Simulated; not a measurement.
## Rb: what changed settings do

All trials start from this input:

```yaml
crystal:
  lattice:
    - [0.0, 3.63988467, 3.63988467]
    - [3.63988467, 0.0, 3.63988467]
    - [3.63988467, 3.63988467, 0.0]
  atoms:
    - { symbol: Rb, position: [0.0, 0.0, 0.0] }
basis:
  ecutwfc: 420
kpoints:
  mp_grid: { grid: [4, 4, 4] }
hamiltonian:
  xc: pbe
scf:
  occupations: { method: gaussian, width: 0.1 }
output:
  forces: true
  stress: true
  eigenvalues: true
```

Command:

```bash
dft run input.yaml --threads 1 --pin off --max-ram 1331MiB --backend cpu --events-out ev --progress --plain --runs-dir out
```

The run converges in 6 SCF iterations on 8 irreducible k-points: pressure -0.10 GPa, no gap.

The inputs are trials, many of them unsound on purpose. Their numbers show the effect of the settings and aren't properties of the material. Each trial's input is given as a difference from the reference's; energies are extrapolated to zero smearing where there is one, and pressure is positive in compression. Charged cells sit in a uniform background, and their pressures hang on that convention.

**Question.** Trial 1:

```diff
 kpoints:
-  mp_grid: { grid: [4, 4, 4] }
+  mp_grid: { kspacing: 0.71 }
+  band_path: { path: [[0, 0, 0], [0.5, 0, 0], [0.5, 0.5, 0.5]], npoints: 8 }
```

What happens?

**Answer.** The run converges in 6 SCF iterations on 4 irreducible k-points: energy 116 meV per atom below the reference, pressure -0.20 GPa, no gap.

**Question.** Trial 2:

```diff
 basis:
-  ecutwfc: 420
+  ecutrho_ratio: 5
 kpoints:
-  mp_grid: { grid: [4, 4, 4] }
+  mp_grid: { grid: [1, 1, 1] }
 hamiltonian:
-  xc: pbe
+  xc: revpbe
+  pseudopotentials: { kind: nc }
 scf:
-  occupations: { method: gaussian, width: 0.1 }
+  occupations: { method: fermi_dirac, width: "0.01 Ry" }
+  mixing: { algorithm: broyden, ndim: 20, preconditioner: local_kerker }
+  initial_density: { chi_scale: 0, normalization: atom }
+  max_iter: 95
+accuracy: medium
```

What happens?

**Answer.** The run converges in 6 SCF iterations on 1 irreducible k-point: at 630 eV, the cutoff that these potentials take when none is typed, pressure -0.31 GPa, no gap.

**Question.** Trial 3:

```diff
 basis:
-  ecutwfc: 420
+  ecutwfc: "13 Ha"
 kpoints:
-  mp_grid: { grid: [4, 4, 4] }
+  mp_grid: { kspacing: 0.64 }
 hamiltonian:
-  xc: pbe
+  xc: pbesol
 scf:
+  mixing: { algorithm: anderson, beta: 0.056, ndim: 2 }
+  initial_density: { chi_scale: 0, normalization: atom }
+  algorithm: direct_min
+  max_iter: 77
 output:
+  dos: { projected: true }
```

What happens?

**Answer.** The run converges in 5 SCF iterations on 4 irreducible k-points: pressure -0.33 GPa, no gap. It warns that the cutoff lies under the recommended one, 420 eV for these potentials.

**Question.** Trial 4:

```diff
 crystal:
   lattice:
-    - [0.0, 3.63988467, 3.63988467]
-    - [3.63988467, 0.0, 3.63988467]
-    - [3.63988467, 3.63988467, 0.0]
+    - [0.0, 3.3187715497, 3.3187715497]
+    - [3.3187715497, 0.0, 3.3187715497]
+    - [3.3187715497, 3.3187715497, 0.0]
+total_charge: 12
 basis:
-  ecutwfc: 420
+  ecutwfc: 470
 scf:
+  max_iter: 53
```

What does the program give?

**Answer.** The program refuses the input:

```text
Error: inconsistent input (total_charge): 12 leaves -3.000 electrons of the 9 valence electrons — a charged cell must keep at least one electron
```

Next try, with these keys changed back:

```diff
-total_charge: 12
```

The run converges in 6 SCF iterations on 8 irreducible k-points: energy 43.6 meV per atom above the reference, pressure 0.94 GPa, no gap.

**Question.** Trial 5:

```diff
 basis:
-  ecutwfc: 420
+  ecutwfc: "20 Ha"
 hamiltonian:
-  xc: pbe
+  xc: blyp
 scf:
-  occupations: { method: gaussian, width: 0.1 }
+  occupations: { method: tetrahedron }
+  mixing: { ndim: 1 }
+  max_iter: 98
 output:
-  eigenvalues: true
+  eigenvalues: false
```

What does the program give?

**Answer.** The run converges in 36 SCF iterations on 8 irreducible k-points: pressure 0.02 GPa. It warns that forces and stress under tetrahedra may miss the energy's slope.

**Question.** Trial 6:

```diff
 scf:
-  occupations: { method: gaussian, width: 0.1 }
+  occupations: { method: cold, width: 0.0023 }
+  mixing: { preconditioner: local_kerker }
+  max_iter: 80
+  convergence: { dr2_threshold: "1e-8 eV" }
```

What happens?

**Answer.** The run converges in 6 SCF iterations on 8 irreducible k-points: energy 1.96 meV per atom above the reference, pressure -0.12 GPa, no gap. It warns that the SCF threshold is loose for the stress.

**Question.** Trial 7:

```diff
 basis:
+  ecutrho_ratio: 2
 kpoints:
-  mp_grid: { grid: [4, 4, 4] }
+  mp_grid: { kspacing: 0.56 }
 hamiltonian:
-  xc: pbe
+  xc: lda
 scf:
+  mixing: { algorithm: msr1, preconditioner: none, globalisation: backtrack }
+  initial_density: { chi_scale: 0, normalization: atom }
+  algorithm: direct_min
+  max_iter: 80
+  convergence: { dr2_threshold: "1e-11 eV" }
```

How does this run end?

**Answer.** The program refuses the input:

```text
  2. inconsistent input (scf.mixing.globalisation, scf.algorithm): step globalisation judges successive density-mixing steps, and none of the steps that a direct_min run makes by minimising; set globalisation: none, or use the default algorithm
```

Next try, with these keys changed back:

```diff
 basis:
-  ecutrho_ratio: 2
```

The message stays the same; the change is kept.

Next try, with these keys changed back:

```diff
 scf:
-  max_iter: 80
-  convergence: { dr2_threshold: "1e-11 eV" }
+  max_iter: 52
```

The message stays the same; the change is kept.

Next try, with these keys changed back:

```diff
 scf:
-  mixing: { algorithm: msr1, preconditioner: none, globalisation: backtrack }
-  initial_density: { chi_scale: 0, normalization: atom }
```

The run converges in 4 SCF iterations on 4 irreducible k-points: pressure -0.58 GPa, no gap.

**Question.** Trial 8:

```diff
 basis:
-  ecutwfc: 420
+  ecutrho_ratio: 6
 scf:
-  occupations: { method: gaussian, width: 0.1 }
+  occupations: { method: fermi_dirac, width: 0.11 }
+  convergence: { dr2_threshold: "1e-9 eV" }
```

How does this run end?

**Answer.** The run converges in 6 SCF iterations on 8 irreducible k-points: energy 9.65 meV per atom below the reference, pressure -0.08 GPa, no gap. It warns that the SCF threshold is loose for the stress.